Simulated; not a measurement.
## A short bond in Ba₂N

```
CELL_PARAMETERS angstrom
2.01450 1.16307 7.47500
-2.01450 1.16307 7.47500
0.00000 -2.32614 7.47500
ATOMIC_POSITIONS crystal
Ba 0.26647 0.26647 0.26647
Ba 0.73353 0.73353 0.73353
N 0.00000 0.00000 0.00000
```

The cell is entry 8102920 of the Crystallography Open Database, unrelaxed.

Its shortest bond, of 2.768 Å between atom 1 (Ba) and the nearest image of atom 3 (N), is scaled by moving both atoms along it, with the cell held and the other atoms too. The force apart is half the difference of the two atoms' forces along the bond; it holds the pull and push of their other neighbours too.

Computed with an electronic-structure code; functional PBEsol, scalar-relativistic. Settings: a Γ-centred 7×7×7 k mesh, Fermi–Dirac smearing of 0.03 eV, no spin polarisation. Methods: LAPW: all electrons, basis error target 1 meV/atom; PAW: frozen-core files, cutoff 420 eV.

Energies are extrapolated to zero smearing and count from the unscaled cell; pressure is positive in compression; gaps take the mesh and a band path. No temperature or zero-point motion is included.

Spin–orbit coupling is left out, which matters for the heavy atoms. The PAW files were made under PBE.

| bond (Å) | force apart (eV/Å) | P LAPW (GPa) | ΔE LAPW (eV/atom) | P PAW − LAPW (GPa) | ΔE PAW − LAPW (meV/atom) | force PAW − LAPW (eV/Å) |
| --- | --- | --- | --- | --- | --- | --- |
| 2.768 | -0.10 | -1.93 | 0.000 | -0.01 | 0.0 | 0.000 |
| 2.601 | 0.26 | -1.42 | 0.003 | -0.01 | -0.1 | 0.000 |
| 2.435 | 0.93 | ? | 0.035 | -0.01 | -0.1 | 0.000 |
| 2.269 | 2.09 | 0.99 | ? | 0.00 | -0.1 | 0.001 |

**Question.** Fill in "ΔE LAPW (eV/atom)" for the row "2.269".

**Answer.** 0.116.

**Question.** What belongs in the row "2.435", column "P LAPW (GPa)"?

**Answer.** -0.51.

Timing: 8 timed runs behind this (inputs of 3 atoms) needed 7.6 s to 4 min of wall time each (median 30 s), on one thread of Arm Neoverse V1. Launch command: `dft run input.yaml --threads 1 --pin off --max-ram 3072MiB --backend cpu --events-out ev --progress --plain --runs-dir out`. The hosts were shared with other jobs. The program was a development build.
